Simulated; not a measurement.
**SO2: Electric field gradients**

The cell is a computed structure from the Materials Project (it need not be an observed phase), atoms as given.

Space group Aea2 (No. 41); a = 5.9035, b = 5.7980, c = 6.1014 Å.

```csv
site,Wyckoff,site symmetry,x,y,z
S,4a,..2,0.5000,0.0000,0.4961
O,8b,1,0.3580,0.1536,0.6199
```

One atom of each set is listed; the run and its k-mesh use a cell of 6 atoms with edges of 5.90, 4.21, 4.21 Å.

Level of theory: DFT, r2SCAN, plane waves and PAW, scalar-relativistic, 500 eV cutoff, Γ-centred 6×8×8 k-points, Fermi–Dirac smearing 0.01 eV.

V_zz is the principal component of the electric field gradient with the largest magnitude, η = (V_xx − V_yy)/V_zz and C_Q = eQV_zz/h.

S-33: I = 3/2, Q = -69.40 mb; ¹⁷O: I = 5/2, Q = -25.58 mb. Nuclear quadrupole moments: year-2017 set (Pyykkö).

(1) Give the quadrupolar parameters of the distinct sites.

Answers

(1) 

```
site  atoms                first shell  V_zz (10²¹ V/m²)     η  C_Q (MHz)
   S      2  2 O at 1.44 Å, angle 117°            -16.73  0.69       28.1
   O      4              1 S at 1.44 Å            -10.91  0.13       6.75
```

At S V_zz points along the bisector of its two bonds (within 1°).

The largest force is 0.3 eV/Å, so the atoms aren't at the calculated equilibrium and relaxing them would move these values.

Hardware: 1 thread of Arm Neoverse V1 (aarch64; 28 cores open to the job, memory cap 3.0 GiB, no GPU), a shared host with a load of 0.9 a core. Wall time 69 s, CPU time 69 s, peak memory 0.58 GiB.
